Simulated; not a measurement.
# Ag: the effect of target pressure

The system is Ag.

```
Ag
1.0
    -1.65565    1.65565    1.65565
     1.65565   -1.65565    1.65565
     1.65565    1.65565   -1.65565
Ag
1
Direct
  0.00000 0.00000 0.00000
```

This isn't the form of Ag at room conditions, which is fcc.

Alike in all runs:

| Property | Result |
| --- | --- |
| Program | unnamed code |
| Task | relaxation of cell and atoms |
| Functional | PBEsol |
| Potentials or basis | built-in PAW |
| Cutoff | 420 eV (not typed: the program's choice for these potentials) |
| k mesh | 11 × 11 × 11 |
| Occupations | fermi-dirac, width 0.05 eV |
| Spin | no spin polarisation |

Each run relaxes the cell or the atoms first.

```tsv
target pressure	relaxed volume (Å³/atom)
0 GPa	16.79
2 GPa	?
5 GPa	16.15
10 GPa	15.64
20 GPa	14.84
30 GPa	14.25
```

Question: What does the run with target pressure 2 GPa give?

Answer: Relaxed volume 16.52 Å³/atom.

Worked out: In Murnaghan's law V^(-B') rises as a straight line in P. The other rows fit best with B' = 5.2, V0 = 16.79 Å³/atom and B0 = 116 GPa, which gives 16.52 Å³/atom at 2 GPa, against the run's 16.52.

Caveats: the plane-wave basis is chosen anew once the cell has moved, so the energies of steps on either side of that aren't comparable; the PAW data sets come from PBE, with cores solved anew for the run's functional, which leaves a small shift of forces and pressure; the volume moved by over 15 % (some runs).

Timing: 6 timed runs behind this (PBEsol cell relaxation) needed 3.1 to 4.2 s of wall time each (median 4.1 s), on 2 threads of AMD EPYC 7R43 (Zen 3). Launch command: `dft run input.yaml --threads 2 --pin off --max-ram 5632MiB --backend cpu --events-out ev --progress --plain --runs-dir out`. The hosts were shared with other jobs. The program was a development build.
